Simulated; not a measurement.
# CdTe (P6_3mc): convergence with k mesh

Aim: find how far k mesh must go before the results for CdTe settle, at PBE. This setting moves, with any that are tied to it; all else stays.

All numbers are computed with an electronic-structure code; they aren't measurements. Logs are shortened: lines on timing, memory, paths and dates and some standing lists are left out, and cuts for length are marked.

## 1. The crystal as given

Symmetry: P6_3mc, No. 186, hexagonal system. The conventional cell has a = 4.633 Å, b = 4.633 Å, c = 7.602 Å, α = 90.00°, β = 90.00°, γ = 120.00°. Around Te (site symmetry 3m) lie 4 Cd at 2.84 to 2.85 Å. Cd (site symmetry 3m) is surrounded by 4 Te at 2.84 to 2.85 Å.

Measurements of this composition are mostly on another form, of space group No. 216.

## 2. With k mesh 2 × 2 × 1

Input file input.yaml:

```yaml
crystal:
  lattice:
    - [4.6332671542, 0.0, 0.0]
    - [-2.3166335771, 4.012527058, 0.0]
    - [0.0, 0.0, 7.60243218]
  atoms:
    - { symbol: Te, position: [0.6666666667, 0.3333333333, 0.87463544] }
    - { symbol: Te, position: [0.3333333333, 0.6666666667, 0.37463544] }
    - { symbol: Cd, position: [0.6666666667, 0.3333333333, 0.50036456] }
    - { symbol: Cd, position: [0.3333333333, 0.6666666667, 0.00036456] }
hamiltonian:
  xc: pbe
  pseudopotentials: { kind: paw }
kpoints:
  mp_grid: { grid: [2, 2, 1] }
scf:
  occupations: { method: gaussian, width: 0.05 }
output:
  forces: true
  stress: true
  eigenvalues: true
```

Potentials or basis: built-in PAW.

The run is started by

```
dft run input.yaml --threads 2 --pin off --max-ram 5632MiB --backend cpu --events-out ev --progress --plain --runs-dir out
```

Run time: 0.73 s. Hardware: 2 threads of Arm Neoverse V1, shared host; peak memory 0.34 GiB.

Results:

| Item | Value |
| --- | --- |
| Free energy | -30469.5437 eV |
| Pressure | 2.1 GPa |
| Largest force | 0.165 eV/Å |
| Band gap on the k mesh | 0.62 eV, direct |

## 3. With k mesh 3 × 3 × 2

input.yaml, as its differences from that of step 2:

```diff
@@ -14,3 +14,3 @@
 kpoints:
-  mp_grid: { grid: [2, 2, 1] }
+  mp_grid: { grid: [3, 3, 2] }
 scf:
```

Potentials or basis: built-in PAW.

The run is started by

```
dft run input.yaml --threads 2 --pin off --max-ram 5632MiB --backend cpu --events-out ev --progress --plain --runs-dir out
```

Run time: 2 s. Hardware: 2 threads of Arm Neoverse V1, shared host; peak memory 0.36 GiB.

What came out:

```
Free energy            : -30470.4118 eV
Pressure               : 1.3 GPa
Largest force          : 0.059 eV/Å
Band gap on the k mesh : 0.67 eV, direct
```

## 4. With k mesh 4 × 4 × 2

input.yaml, as its differences from that of step 3:

```diff
@@ -14,3 +14,3 @@
 kpoints:
-  mp_grid: { grid: [3, 3, 2] }
+  mp_grid: { grid: [4, 4, 2] }
 scf:
```

The run is started by

```
dft run input.yaml --threads 2 --pin off --max-ram 5632MiB --backend cpu --events-out ev --progress --plain --runs-dir out
```

Wall time 2.3 s (2 threads of Arm Neoverse V1, shared host); peak memory 0.37 GiB.

What came out:

```
Free energy            : -30470.5915 eV
Pressure               : 1.0 GPa
Largest force          : 0.019 eV/Å
Band gap on the k mesh : 0.69 eV, direct
```

## 5. With k mesh 5 × 5 × 3

input.yaml, as its differences from that of step 4:

```diff
@@ -14,3 +14,3 @@
 kpoints:
-  mp_grid: { grid: [4, 4, 2] }
+  mp_grid: { grid: [5, 5, 3] }
 scf:
```

The run is started by

```
dft run input.yaml --threads 2 --pin off --max-ram 5632MiB --backend cpu --events-out ev --progress --plain --runs-dir out
```

It took 3.3 s on 2 threads of Arm Neoverse V1, shared host; peak memory 0.37 GiB.

Results:

```yaml
Free_energy: -30470.6328 eV
Pressure: 1.0 GPa
Largest_force: 0.004 eV/Å
Band_gap_on_the_k_mesh: 0.69 eV, direct
```

## 6. With k mesh 6 × 6 × 3

input.yaml, as its differences from that of step 5:

```diff
@@ -14,3 +14,3 @@
 kpoints:
-  mp_grid: { grid: [5, 5, 3] }
+  mp_grid: { grid: [6, 6, 3] }
 scf:
```

Potentials or basis: built-in PAW.

The run is started by

```
dft run input.yaml --threads 2 --pin off --max-ram 5632MiB --backend cpu --events-out ev --progress --plain --runs-dir out
```

It took 4.3 s on 2 threads of Arm Neoverse V1, shared host; peak memory 0.38 GiB.

Results (log left out):

```
Free energy            : -30470.6445 eV
Pressure               : 1.0 GPa
Band gap on the k mesh : 0.69 eV, direct
```

## 7. With k mesh 8 × 8 × 4

input.yaml, as its differences from that of step 6:

```diff
@@ -14,3 +14,3 @@
 kpoints:
-  mp_grid: { grid: [6, 6, 3] }
+  mp_grid: { grid: [8, 8, 4] }
 scf:
```

The run is started by

```
dft run input.yaml --threads 2 --pin off --max-ram 5632MiB --backend cpu --events-out ev --progress --plain --runs-dir out
```

Wall time 8.6 s (2 threads of Arm Neoverse V1, shared host); peak memory 0.43 GiB.

It converged, with:

```yaml
Free_energy: -30470.6521 eV
Pressure: 1.0 GPa
Band_gap_on_the_k_mesh: 0.69 eV, direct
```

## 8. With k mesh 9 × 9 × 5

input.yaml, as its differences from that of step 7:

```diff
@@ -14,3 +14,3 @@
 kpoints:
-  mp_grid: { grid: [8, 8, 4] }
+  mp_grid: { grid: [9, 9, 5] }
 scf:
```

The run is started by

```
dft run input.yaml --threads 2 --pin off --max-ram 5632MiB --backend cpu --events-out ev --progress --plain --runs-dir out
```

Wall time 12 s (2 threads of Arm Neoverse V1, shared host); peak memory 0.46 GiB.

The run converged. Its results:

| Item | Value |
| --- | --- |
| Free energy | -30470.6528 eV |
| Pressure | 1.0 GPa |
| Band gap on the k mesh | 0.69 eV, direct |

## 9. With k mesh 11 × 11 × 6

input.yaml, as its differences from that of step 8:

```diff
@@ -14,3 +14,3 @@
 kpoints:
-  mp_grid: { grid: [9, 9, 5] }
+  mp_grid: { grid: [11, 11, 6] }
 scf:
```

Potentials or basis: built-in PAW.

The run is started by

```
dft run input.yaml --threads 2 --pin off --max-ram 5632MiB --backend cpu --events-out ev --progress --plain --runs-dir out
```

Log:

```text
Warning: RAYON_NUM_THREADS=2 ignored (pool sized by the plan → 2); use --threads N
Engine: dft, aarch64-unknown-linux-gnu
Pseudopotentials: kind: paw
Pseudopotential: Te, paw, valence charge 16, recommended cutoff 420 eV (normal), Te.paw
Pseudopotential: Cd, paw, valence charge 20, recommended cutoff 420 eV (normal), Cd.paw
Functional definition: PBE
  parameter kappa = 0.804
  parameter beta = 0.06672455060314922
  exchange = pbe_x(kappa = kappa, mu = beta*pi^2/3)
  correlation = pbe_c(beta = beta)
Crystal: 4 atoms, lattice volume = 141.338 Å³
Basis set: ecut = 420 eV, 2779 PW (Γ), exchange–correlation on 64×64×108 points (8 copies of the dense FFT grid, shifted against one another)
Bands: 44, of which v1, the nominal top of the filled ones, is band 36 counted from 1 (35 counted from 0)
Symmetry: 12 space group operations
Space group: P63mc (ITA 186), of the structure as read, at distance tolerance 5.2e-5 Å
k-points: 64 of 726 (time reversal used)
Non-local potential: Te, projectors of the file, l = 0: 2, l = 1: 2, l = 2: 2, l = 3: 2
Non-local potential: Cd, projectors of the file, l = 0: 3, l = 1: 2, l = 2: 2, l = 3: 1
PAW form: soft (Blöchl's): semilocal exchange-correlation on the pseudo side does not see the compensation charge
PAW one-centre angular grid: Te, 590 points (default); XC on 64 Gauss nodes
PAW one-centre angular grid: Cd, 590 points (default); XC on 64 Gauss nodes
Initial density: superposition of atomic densities (neutral atoms: chi_scale 0, normalization atom), corrected by the library's trained network
Initial wavefunctions: pseudopotential atomic-orbital guess
Functional: x = pbe(κ = 0.804, μ = 0.2195149727645171), c = pbe(β = 0.06672455060314922)
SCF iter   1: F=—  HF=-30470.654097 eV  |F-HF|=—  |Δ(HF+E_count)|=         —  Δρ=1.36e-3  dr2=6.41e-3  ethr=1.77e-3  ⟨swp⟩=7.6  Hψ=11500  notcnv=0  defer=32
preconditioner: auto → Resta (q_TF=auto, 2.438 Å⁻¹)  ε∞=3.8  [insulator: Δε(μ)=0.670 eV  Ē_g=11.259 eV  σ=0.050 eV  W_gap=1.00  n_scr=34 (ndim 8)  ℏωp=18.7 eV  f_vac=0.200  D(μ)=0.00/eV (n_scr^D=0)  ε∞_Penn≈3.8]
SCF iter   2: F=—  HF=-30470.653387 eV  |F-HF|=—  |Δ(HF+E_count)|=   7.10e-4  Δρ=8.20e-4  dr2=2.17e-3  ethr=8.91e-6  ⟨swp⟩=2.0  Hψ=4577  notcnv=0  defer=81
SCF iter   3: F=—  HF=-30470.653205 eV  |F-HF|=—  |Δ(HF+E_count)|=   1.82e-4  Δρ=4.12e-4  dr2=1.77e-4  ethr=3.01e-6  ⟨swp⟩=2.0  Hψ=3807  notcnv=0  defer=32
automatic band count: iteration 3 solves 43 bands in place of 44: the levels show a gap, and the empty bands left out lie too high to hold charge; the band table lists the bands solved (type scf.n_extra_bands for more)
SCF iter   4: F=—  HF=-30470.653181 eV  |F-HF|=—  |Δ(HF+E_count)|=   2.34e-5  Δρ=1.22e-4  dr2=3.51e-5  ethr=2.45e-7  ⟨swp⟩=2.0  Hψ=4573  notcnv=0  defer=32
SCF iter   5: F=—  HF=-30470.653217 eV  |F-HF|=—  |Δ(HF+E_count)|=   3.55e-5  Δρ=5.09e-5  dr2=6.77e-6  ethr=4.88e-8  ⟨swp⟩=2.0  Hψ=3827  notcnv=0  defer=32
SCF iter   6: F=—  HF=-30470.653224 eV  |F-HF|=—  |Δ(HF+E_count)|=   7.02e-6  Δρ=1.35e-5  dr2=4.68e-7  ethr=9.41e-9  ⟨swp⟩=2.0  Hψ=3794  notcnv=0  defer=32
SCF iter   7: F=-30470.653225 eV  HF=-30470.653225 eV  |F-HF|=3.89e-8  |Δ(HF+E_count)|=   8.31e-7  Δρ=5.93e-6  dr2=6.18e-8  ethr=1.39e-10  ⟨swp⟩=9.9  Hψ=12564  notcnv=0
SCF 1 converged in 7 iterations: F = -30470.653225 eV  dr2 = 6.18e-8
SCF converged after 7 iterations
Free energy (F): -30470.653225 eV
Harris-Foulkes:  -30470.653225 eV  (|F-HF|=3.89e-8)
Internal energy: -30470.653225 eV  (E = F + TS)
E sigma→0 (E₀):  -30470.653225 eV
Fermi energy:    7.305144 eV
--- Per-component energies (eV) ---
  E_band       = -1610.260538
  E_kinetic    = 1370.083351
  E_local      = -11023.856215  (includes V_loc(G=0)·N_el)
  E_nonlocal   = -553.481056
  E_hartree    = 5544.650233
  E_xc         = -601.492058
  E_vxc        = -650.770470  (∫ρ·V_xc dr)
  E_paw        = -17491.971609  (= ΣΔE_a)
  E_vpaw       = -1841.543749  (= ΣTr[D̂ρ^β])
  E_aug_tail   = -0.000341  (compensation charges beyond the density's cutoff)
  E_ewald      = -7714.585530
  E_smearing   = -0.000000  (= −TS)
  E_closure    = -0.000000  (closes the sum)
  Σ components = -30470.653225   (vs F -30470.653225, Δ=0.00e0)
--- Forces (eV/Å), atoms counted from 1 ---
  atom   1  Te    -0.00000000     0.00000000     0.00120706
  atom   2  Te    -0.00000000    -0.00000000     0.00120706
  atom   3  Cd     0.00000000     0.00000000    -0.00120890
  atom   4  Cd     0.00000000    -0.00000000    -0.00120890
  max |Σ_I F_I| component: 3.70e-6 eV/Å
--- Stress (GPa, compression-positive) ---
        0.966430      -0.000000      -0.000000
        0.000000       0.966430       0.000000
       -0.000000       0.000000       0.978768
  P = ⅓ Tr σ = 0.9705 GPa (9.705 kbar)
--- Band table (eV; the first three rows and the last of 64) ---
  k-point 0: bands = ["-95.0918", "-95.0918", "-56.1544", "-56.1544", "-56.1544", "-56.1544", "-56.1541", "-56.1540", "-28.9976", "-28.9975", "-28.9957", "-28.9957", "-28.9956", "-28.9956", "-28.9894", "-28.9894", "-28.9891", "-28.9891", "-4.0292", "-3.6650", "-1.2145", "-1.2090", "-1.2090", "-1.1665", "-1.1665", "-0.9977", "-0.9977", "-0.9688", "-0.9688", "-0.6606", "2.7255", "6.2163", "6.2163", "6.8872", "6.9569", "6.9569", "7.6509", "8.5841", "11.5298", "11.5298", "11.7387", "12.6702", "12.6702"]
  k-point 1: bands = ["-95.0918", "-95.0918", "-56.1544", "-56.1544", "-56.1543", "-56.1543", "-56.1541", "-56.1540", "-28.9976", "-28.9975", "-28.9956", "-28.9956", "-28.9956", "-28.9956", "-28.9893", "-28.9893", "-28.9891", "-28.9891", "-4.0041", "-3.6880", "-1.2067", "-1.2067", "-1.1972", "-1.1699", "-1.1699", "-0.9953", "-0.9953", "-0.9702", "-0.9702", "-0.7314", "2.9379", "6.1880", "6.2603", "6.2603", "6.9003", "6.9003", "8.2678", "8.6382", "11.5797", "11.5797", "11.5878", "12.5481", "12.5481"]
  k-point 2: bands = ["-95.0918", "-95.0918", "-56.1544", "-56.1544", "-56.1544", "-56.1544", "-56.1540", "-56.1540", "-28.9976", "-28.9975", "-28.9956", "-28.9956", "-28.9956", "-28.9956", "-28.9893", "-28.9893", "-28.9892", "-28.9892", "-3.9355", "-3.7523", "-1.2000", "-1.2000", "-1.1788", "-1.1788", "-1.1408", "-0.9891", "-0.9891", "-0.9746", "-0.9746", "-0.8862", "3.5049", "5.2221", "6.3838", "6.3838", "6.7518", "6.7518", "8.7841", "8.8495", "11.5734", "11.7292", "11.7292", "12.2694", "12.2694"]
  k-point 63: bands = ["-95.0918", "-95.0918", "-56.1544", "-56.1544", "-56.1544", "-56.1544", "-56.1540", "-56.1540", "-28.9973", "-28.9973", "-28.9957", "-28.9957", "-28.9956", "-28.9956", "-28.9891", "-28.9891", "-28.9891", "-28.9891", "-3.5791", "-3.5791", "-1.1226", "-1.1226", "-1.1173", "-1.1173", "-1.0027", "-1.0027", "-0.9892", "-0.9892", "-0.5312", "-0.5312", "2.8617", "2.8617", "4.6932", "4.6932", "5.8515", "5.8515", "9.8143", "9.8143", "11.9743", "11.9743", "12.4401", "12.4401", "14.1127"]
```

Wall time 19 s (2 threads of Arm Neoverse V1, shared host); peak memory 0.55 GiB.

Results:

```yaml
Free_energy: -30470.6532 eV
Pressure: 1.0 GPa
Band_gap_on_the_k_mesh: 0.69 eV, direct
```

## 10. Result

```csv
k mesh,"energy less the tightest run, at zero smearing (meV/atom)",pressure (GPa),largest force (eV/Å),gap on the mesh (eV),SCF cycles,CPU time (s),peak memory (GiB)
2 × 2 × 1,277.37,2.14,0.165,0.622,8,1.3,0.34
3 × 3 × 2,60.35,1.33,0.059,0.673,7,3.8,0.36
4 × 4 × 2,15.42,1.04,0.019,0.687,7,4.4,0.37
5 × 5 × 3,5.09,1.00,0.004,0.691,7,6.3,0.37
6 × 6 × 3,2.18,0.98,0.001,0.693,7,8.4,0.38
8 × 8 × 4,0.28,0.97,0.001,0.694,7,17,0.43
9 × 9 × 5,0.10,0.97,0.001,0.694,7,23,0.46
11 × 11 × 6,0.00,0.97,0.001,0.694,7,38,0.55
```

Against the tightest run, the energy stays within 1 meV/atom from 8 × 8 × 4 on; the pressure stays within 0.1 GPa from 4 × 4 × 2 on; the largest force stays within 0.005 eV/Å from 5 × 5 × 3 on; the gap on the mesh stays within 0.01 eV from 4 × 4 × 2 on. Meshes of other sizes hit other points, so gaps and Fermi surfaces needn't settle smoothly. The tightest run that finished is the yardstick and may itself not be fully converged.

Caveats: odd divisions of the mesh miss points on the zone boundary, where band edges often lie, so the gap on the mesh can be too wide; spin-orbit coupling is left out, which moves the levels of the heavy elements.
